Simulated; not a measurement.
Structure from Materials Project entry mp-571386 (possibly hypothetical), not relaxed further.

CuCl: DFT, r2SCAN, PAW with the program's default frozen-core files, scalar-relativistic.

Command: `dft run input.yaml --threads 1 --pin off --max-ram 2048MiB --backend cpu --events-out ev --progress --plain --runs-dir out` The run took 12 s on 1 thread of Intel(R) Xeon(R) 6975P-C (Granite Rapids) (shared host), peak memory 0.45 GiB.

```yaml
crystal:
  lattice:
    - [0.0, 2.555898, 2.555898]
    - [2.555898, 0.0, 2.555898]
    - [2.555898, 2.555898, 0.0]
  atoms:
    - { symbol: Cu, position: [0.0, 0.0, 0.0] }
    - { symbol: Cl, position: [0.5, 0.5, 0.5] }
kpoints:
  mp_grid: { grid: [9, 9, 9] }
  band_path:
    path:
      - [0.0, 0.0, 0.0]
      - [0.5, 0.0, 0.5]
      - [0.625, 0.25, 0.625]
      - [0.375, 0.375, 0.75]
      - [0.0, 0.0, 0.0]
      - [0.5, 0.5, 0.5]
      - [0.5, 0.25, 0.75]
      - [0.5, 0.0, 0.5]
    npoints: 14
scf:
  occupations: { method: fermi_dirac, width: 0.02 }
hamiltonian:
  xc: r2scan
  pseudopotentials: { kind: paw }
output:
  forces: true
  stress: true
  eigenvalues: true
  efg: { contact_densities: true }
  populations: true
  bader: true
  dos: { projected: true, de: 0.2, e_range: [-14, 8] }
  write_density: true
  write_potential: true
  elf: true
  volumetric_format: npy
```

Output:

```
Engine: dft
Pseudopotentials: kind: paw
Pseudopotential: Cu, paw, valence charge 19, recommended cutoff 500 eV (meta_gga)
Pseudopotential: Cl, paw, valence charge 7, recommended cutoff 500 eV (meta_gga)
Functional definition: r2SCAN
  parameter k0 = 0.174
  parameter k1 = 0.065
  parameter a1 = 4.9479
  exchange = r2scan_x(k0 = k0, k1 = k1, a1 = a1)
  correlation = r2scan_c
Crystal: 2 atoms, lattice volume = 33.393 Å³
Basis set: ecut = 500 eV, 869 PW (Γ), exchange–correlation on 108×108×108 points (64 copies of the dense FFT grid, shifted against one another)
Bands: 17, of which v1, the nominal top of the filled ones, is band 13 counted from 1 (12 counted from 0)
Symmetry: 48 space group operations
Space group: Fm-3m (ITA 225), of the structure as read, at distance tolerance 3.2e-5 Å
k-points: 35 of 729
Non-local potential: Cu, projectors of the file, l = 0: 3, l = 1: 2, l = 2: 3, l = 3: 1
Non-local potential: Cl, projectors of the file, l = 0: 2, l = 1: 2, l = 2: 2
PAW form: soft (Blöchl's): semilocal exchange-correlation on the pseudo side does not see the compensation charge
PAW frozen core: Cu, regenerated for the run's functional (the file was generated under x = pbe(κ = 0.804, μ = 0.2195149727645171), c = pbe(β = 0.06672455060314922))
PAW frozen core: Cl, regenerated for the run's functional (the file was generated under x = pbe(κ = 0.804, μ = 0.2195149727645171), c = pbe(β = 0.06672455060314922))
PAW one-centre angular grid: Cu, 590 points (default); XC on 160 Gauss nodes
PAW one-centre angular grid: Cl, 302 points (default); XC on 160 Gauss nodes
Initial density: superposition of atomic densities (neutral atoms: chi_scale 0, normalization atom), corrected by the library's trained network
Initial wavefunctions: pseudopotential atomic-orbital guess
Functional: x = r2scan, c = r2scan; τ floored in thin density (d = 2e-4 eV/Å³)
SCF iter   1: F=—  HF=-7715.609743 eV  |F-HF|=—  |Δ(HF+E_count)|=         —  Δρ=3.09e-2  dr2=1.88e-1  dr2_τ=8.48e-4  ethr=1.77e-3  ⟨swp⟩=5.3  Hψ=2985  notcnv=0
preconditioner: auto → none  [insulator: Δε(μ)=1.218 eV  Ē_g=11.205 eV  σ=0.020 eV  W_gap=1.00  n_scr=14 (ndim 8)  ℏωp=27.3 eV  f_vac=0.015  D(μ)=0.00/eV (n_scr^D=0)  ε∞_Penn≈6.9]
SCF iter   2: F=—  HF=-7715.633388 eV  |F-HF|=—  |Δ(HF+E_count)|=   2.36e-2  Δρ=2.83e-2  dr2=1.67e-1  dr2_τ=2.23e-3  ethr=7.23e-4  ⟨swp⟩=2.7  Hψ=1449  notcnv=0
SCF iter   3: F=—  HF=-7715.579540 eV  |F-HF|=—  |Δ(HF+E_count)|=   5.38e-2  Δρ=6.00e-3  dr2=6.59e-3  dr2_τ=7.44e-5  ethr=6.44e-4  ⟨swp⟩=2.1  Hψ=1192  notcnv=0
SCF iter   4: F=—  HF=-7715.579610 eV  |F-HF|=—  |Δ(HF+E_count)|=   7.02e-5  Δρ=6.59e-4  dr2=1.23e-4  dr2_τ=1.38e-5  ethr=2.53e-5  ⟨swp⟩=2.0  Hψ=882  notcnv=0
SCF iter   5: F=—  HF=-7715.579581 eV  |F-HF|=—  |Δ(HF+E_count)|=   2.88e-5  Δρ=3.40e-4  dr2=3.18e-5  dr2_τ=2.02e-7  ethr=4.74e-7  ⟨swp⟩=2.0  Hψ=707  notcnv=0
SCF iter   6: F=—  HF=-7715.579583 eV  |F-HF|=—  |Δ(HF+E_count)|=   2.17e-6  Δρ=4.64e-5  dr2=5.70e-7  dr2_τ=4.26e-8  ethr=1.22e-7  ⟨swp⟩=2.0  Hψ=763  notcnv=0
SCF iter   7: F=-7715.579583 eV  HF=-7715.579583 eV  |F-HF|=5.50e-9  |Δ(HF+E_count)|=   2.23e-8  Δρ=7.20e-6  dr2=1.29e-8  dr2_τ=4.43e-10  ethr=3.85e-10  ⟨swp⟩=9.0  Hψ=4058  notcnv=0
SCF 1 converged in 7 iterations: F = -7715.579583 eV  dr2 = 1.29e-8
  greatest PAW one-centre occupation: 1.000 electrons in one spin orbital (limit 2), on the Cu atom at site 0 (counted from 0), in its partial waves of l = 1
NSCF: frozen V_eff on 99 k-points
SCF converged after 7 iterations
Free energy (F): -7715.579583 eV
Harris-Foulkes:  -7715.579583 eV  (|F-HF|=5.50e-9)
Internal energy: -7715.579583 eV  (E = F + TS)
E sigma→0 (E₀):  -7715.579583 eV
Fermi energy:    9.981755 eV
--- Per-component energies (eV) ---
  E_band       = -483.775239
  E_kinetic    = 462.043983
  E_local      = -5408.994202  (includes V_loc(G=0)·N_el)
  E_nonlocal   = 448.741560
  E_hartree    = 2390.061167
  E_xc         = -184.507666
  E_vxc        = -253.284960  (∫ρ·V_xc dr)
  E_paw        = -2366.577829  (= ΣΔE_a)
  E_vpaw       = -527.254308  (= ΣTr[D̂ρ^β])
  E_aug_tail   = 0.000165  (compensation charges beyond the density's cutoff)
  E_vtau       = 14.855726  (kinetic-family band-sum trace: ∫τ·v_τ [+ j·A + Jᵃ·Aᵃ] dr)
  E_ewald      = -3055.909248
  E_core_change = -0.437515  (= ΣΔE_core)
  E_smearing   = -0.000000  (= −TS)
  E_closure    = -0.000000  (closes the sum)
  Σ components = -7715.579583   (vs F -7715.579583, Δ=0.00e0)
--- Forces (eV/Å), atoms counted from 1 ---
  atom   1  Cu    -0.00000000     0.00000000     0.00000000
  atom   2  Cl     0.00000000     0.00000000    -0.00000000
  max |Σ_I F_I| component: 7.69e-30 eV/Å
--- Stress (GPa, compression-positive) ---
       -1.160037       0.000000      -0.000000
        0.000000      -1.160037       0.000000
        0.000000      -0.000000      -1.160037
  P = ⅓ Tr σ = -1.1600 GPa (-11.600 kbar)
--- PAW observables at the nuclei: V_zz in 10²¹ V/m², potentials from the cell's mean, atoms counted from 1 ---
  atom   1  Cu V_zz =    +0.000000   η = 0.0000   by run symmetry: forbidden
            electrostatic potential = -3757.334431 V   contact ρ = 147388.368448 e/Å³
  atom   2  Cl V_zz =    -0.000000   η = 0.0000   by run symmetry: forbidden
            electrostatic potential = -1776.647875 V   contact ρ = 24062.480976 e/Å³
--- Band table (eV; the first three rows and the last of 35) ---
  k-point 0: bands = ["-105.1380", "-61.0376", "-61.0376", "-61.0376", "-8.4998", "5.7000", "5.7000", "5.7000", "7.9539", "7.9539", "7.9539", "7.9753", "7.9753", "10.3930", "19.2053", "19.2053", "19.2053"]
  k-point 1: bands = ["-105.1380", "-61.0377", "-61.0376", "-61.0376", "-8.4176", "5.0288", "5.5034", "5.5034", "7.9980", "7.9980", "8.0362", "8.2105", "8.2105", "11.0550", "18.2984", "19.1284", "19.1284"]
  k-point 2: bands = ["-105.1380", "-61.0380", "-61.0377", "-61.0377", "-8.1982", "3.7783", "5.1163", "5.1163", "8.1070", "8.1070", "8.1649", "8.7089", "8.7089", "12.3026", "17.0485", "18.1099", "18.1099"]
  k-point 34: bands = ["-105.1380", "-61.0384", "-61.0382", "-61.0380", "-7.5263", "3.1155", "3.6032", "3.9992", "8.1847", "8.2986", "8.4419", "8.4622", "8.6717", "13.0952", "16.6381", "16.9539", "18.0100"]
--- Löwdin populations: 2 sites ---
  site symbol       q [e]
     0     Cu     18.4085
     1     Cl      7.4897
  spilling = 0.003915 (of n_electrons = 26.000000)
--- Bader charges: 2 sites ---
  site symbol  charge [e]  shift [e]
     0     Cu      0.6821     0.0026
     1     Cl     -0.6821     0.0026
  estimated error of the sums over rays = 1.6e-4 e
```

populations.tsv:

```
# site	symbol	l	j	q
# orbitals = lowdin
# n_electrons = 26.000000
# spilling = 0.003915
0	Cu	0_3S	-	1.999224
0	Cu	0_4S	-	0.476774
0	Cu	1_3P	-	5.999661
0	Cu	2_3D	-	9.932812
1	Cl	0_3S	-	1.913055
1	Cl	1_3P	-	5.576685
```

bader_charges.tsv:

```
# site	symbol	x_ang	y_ang	z_ang	partial_charge_e	electrons	volume_ang3	relative_density_drop	shared_charge_e	partial_wave_shift_e
# quadrature_error_electrons = 1.6e-4
0	Cu	0.0000	0.0000	0.0000	0.68214	28.31786	12.35	-	0.68214	0.00262
1	Cl	2.5559	2.5559	2.5559	-0.68214	17.68214	21.04	-	-0.68214	0.00262
```
